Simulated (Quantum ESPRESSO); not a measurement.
The system is WO3.

```
CELL_PARAMETERS angstrom
3.80620 0.00000 0.00000
0.00000 3.80620 0.00000
0.00000 0.00000 3.80620
ATOMIC_POSITIONS crystal
W 0.00000 0.00000 0.00000
O 0.50000 0.00000 0.00000
O 0.00000 0.50000 0.00000
O 0.00000 0.00000 0.50000
```

The cell comes from a database or a generator and needn't be the stable form of this composition.

Base run:

```yaml
Program: Quantum ESPRESSO 7.5
Functional: LDA
Potentials_or_basis: GBRV 1.5 LDA
Cutoff: 762 eV
Density_cutoff: 6095 eV
k_mesh: 7 × 7 × 7
Occupations: fermi-dirac, width 0.05 eV
Spin: no spin polarisation
```

Its results: band gap on the k mesh 0.60 eV, indirect (least direct gap 1.58 eV); pressure -3.8 GPa.

Problem. The run is repeated on the same cell with these changes: functional from LDA to PBEsol; potentials or basis from GBRV 1.5 LDA to GBRV 1.5 PBEsol. What comes out?

Solution. Band gap on the k mesh 0.65 eV, indirect (least direct gap 1.62 eV); pressure 0.5 GPa.

Caveats: spin-orbit coupling is left out, which moves the levels of the heavy elements.

A k mesh can miss the band edges.

Wall-clock times with 4 atoms in the input: PBEsol band structure, 60 s; LDA band structure, 64 s. They ran on 2 MPI ranks of Intel Xeon Platinum 8259CL (Skylake/Cascade Lake). This isn't a like-for-like benchmark. The hosts were shared with other jobs.
